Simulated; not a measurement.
An input (plane waves, PAW) for TlBi2 that has something wrong with it:

```yaml
crystal:
  lattice:
    - [5.821237925525, 2.886764014089e-11, 0.0]
    - [-2.910618962788, 5.041339924964, 0.0]
    - [0.0, 0.0, 3.4266962805]
  atoms:
    - { symbol: Bi, position: [0.6666666666667, 0.3333333333333, 0.5] }
    - { symbol: Bi, position: [0.3333333333333, 0.6666666666667, 0.5] }
    - { symbol: Tl, position: [0.0, 0.0, 0.0] }
basis:
  ecutwfc: 420
  ecutrho_ratio: 4
kpoints:
  mp_grid: { grid: [8, 8, 10] }
hamiltonian:
  xc: pbe
scf:
  occupations: { method: gaussian, width: 0.05 }
  max_iter: 50
output:
  forces: true
  stress: true
magnetization:
  noncollinear: true
  spin_orbit: true
total_charge: -6
```

Launched as:
```sh
dft run input.yaml --threads 4 --pin off --max-ram 7168MiB --backend cpu --events-out ev --progress --plain --runs-dir out
```

What the program printed:

SCF trace (energy estimate counted from the last row):
| iteration | ΔE (eV) | density residual (eV) | M (μB) |
| --- | --- | --- | --- |
| 1 | -47.346 | 1.19e2 | 0.00e0 |
| 2 | -20.281 | 5.04e1 | 0.00e0 |
| 3 | -1.037 | 2.83e0 | 0.00e0 |
| 4 | -0.038 | 1.19e-1 | 0.00e0 |
| 5 | -3.5e-04 | 7.33e-3 | 0.00e0 |
| 6 | 9.9e-05 | 3.26e-4 | 0.00e0 |
| 7 | 5.8e-05 | 2.12e-5 | 0.00e0 |
| 8 | 0.000 | 6.57e-7 | 0.00e0 |
| 9 | 0.000 | 2.56e-8 | 0.00e0 |

```
SCF 1 converged in 9 iterations: F = -36291.475846 eV  dr2 = 2.56e-8
SCF converged after 9 iterations
Magnetization: |M| = 0.0000 μB,  M = (+0.0000, +0.0000, +0.0000) μB
Absolute magnetization: 0.0000 μB (∫|m|)
  site 0: m = (+0.0000, +0.0000, +0.0000) μB, |m| = 0.0000 μB  (R = 1.39 Å)
  site 1: m = (+0.0000, +0.0000, +0.0000) μB, |m| = 0.0000 μB  (R = 1.39 Å)
  site 2: m = (+0.0000, +0.0000, +0.0000) μB, |m| = 0.0000 μB  (R = 1.41 Å)
Free energy (F): -36291.475846 eV
E sigma→0 (E₀):  -36291.474369 eV
Entropy (-TS):   -0.002953 eV (-0.984 meV/atom)
Fermi energy:    11.900168 eV
--- Forces (eV/Å), atoms counted from 1 ---
  atom   1  Bi     0.00000000     0.00000000     0.00000000
  atom   2  Bi     0.00000000     0.00000000     0.00000000
  atom   3  Tl     0.00000000     0.00000000     0.00000000
--- Stress (GPa, compression-positive) ---
        4.762486       0.000000       0.000000
        0.000000       4.762486       0.000000
        0.000000       0.000000       4.215092
  P = ⅓ Tr σ = 4.5800 GPa (45.800 kbar)
```

Task: What is wrong with it?

Result: A charge that the system can't hold. Against the sound input: total_charge: -6 (the cap on iterations is only a precaution).

The run converged all the same, so nothing but a comparison shows the fault. The net charge is balanced by a uniform background. Run time: 13 s on 4 threads of Arm Neoverse V2, with other jobs on the host, peak memory 1 GiB. The run before the change (PBE with spin–orbit coupling, 420 eV, 8×8×10 mesh) gave:

| run | P (GPa) | gap on the mesh (eV) | cell moment (μB) | largest force component (eV/Å) |
| --- | --- | --- | --- | --- |
| sound | 0.0 | metal | 0.00 (no moment typed) | 0.000 |
| spoiled | 4.6 | metal | 0.00 (no moment typed) | 0.000 |

The chain of runs began from a structure of the Materials Project database, expanded in volume; all values here are this work's own. Such entries can be computed or ordered models and not known phases.
